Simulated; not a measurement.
**HfS3 under changes of volume**

One of the cells (20.993 Å³/atom); the others are scaled copies at fixed shape and fractional positions:

```
Hf S
1.0
     5.13401    0.00000    0.00000
     0.00000    3.59888    0.00000
    -1.20588    0.00000    9.08945
Hf S
2 6
Direct
  0.71442 0.25000 0.34864
  0.28558 0.75000 0.65136
  0.47284 0.75000 0.17805
  0.52716 0.25000 0.82195
  0.76230 0.75000 0.55190
  0.23770 0.25000 0.44810
  0.12427 0.25000 0.82182
  0.87573 0.75000 0.17818
```

The cell is a database's computed one.

* Program: an electronic-structure code
* Functional: PBEsol
* Potentials or basis: built-in PAW
* Cutoff: 420 eV (not typed: the program's choice for these potentials)
* k mesh: 5 × 7 × 3
* Occupations: fermi-dirac, width 0.05 eV
* Spin: no spin polarisation

| volume (Å³/atom) | energy over the lowest point (meV/atom) | pressure (GPa) | gap on the mesh (eV) | largest force (eV/Å) |
| --- | --- | --- | --- | --- |
| 19.733 | 14.25 | 5.1 | 0.87 | 1.290 |
| 20.153 | 4.07 | 2.7 | 0.91 | 0.933 |
| 20.573 | 0.00 | 0.5 | 0.96 | 0.611 |
| 20.993 | ? | ? | ? | ? |
| 21.413 | 7.83 | -3.3 | 1.04 | 0.248 |
| 21.833 | 18.69 | -4.9 | 1.07 | 0.407 |
| 22.252 | 33.58 | -6.4 | 1.10 | 0.633 |

What does the run at 20.993 Å³/atom give?

Energy over the lowest point 1.43 meV/atom; pressure -1.5 GPa; gap on the mesh 1.00 eV; largest force 0.344 eV/Å.

Worked out: A Birch-Murnaghan fit of order 3 (a polynomial in V^(-2/3)) to the other rows has its minimum at 20.67 Å³/atom with B0 = V·E''(V) = 101 GPa and B' = 4.1 at fixed shape and positions, which overstates the stiffness. It gives 1.43 meV/atom at 20.993 Å³/atom, against the run's 1.43, and -dE/dV = -1.5 GPa, against -1.5. A straight line through the other rows of the gap, of slope 1.95 eV per unit of ln V, gives 0.99 eV, against the run's 1.00.

Energies are extrapolated to zero smearing.

Caveats: odd divisions of the mesh miss points on the zone boundary, where band edges often lie, so the gap on the mesh can be too wide; spin-orbit coupling is left out, which moves the levels of the heavy elements; this functional lacks dispersion, which binds the layers, so the pressure and a relaxed spacing across them are unreliable; the PAW data sets come from PBE, with cores solved anew for the run's functional, which leaves a small shift of forces and pressure; forces of over 1 eV/Å show positions far from the minimum, so gaps and moduli don't describe the material at rest (some runs).

A mesh can miss the band edges.

Time and hardware: 7 timed runs behind this (PBEsol single point; inputs of 8 atoms) needed 2.6 to 4 s of wall time each (median 2.9 s), on 4 threads of Intel Xeon 6975P-C (Granite Rapids). Launch command: `dft run input.yaml --threads 4 --pin off --max-ram 11264MiB --backend cpu --events-out ev --progress --plain --runs-dir out`. The hosts were shared, so the times are rough. The program was a development build.
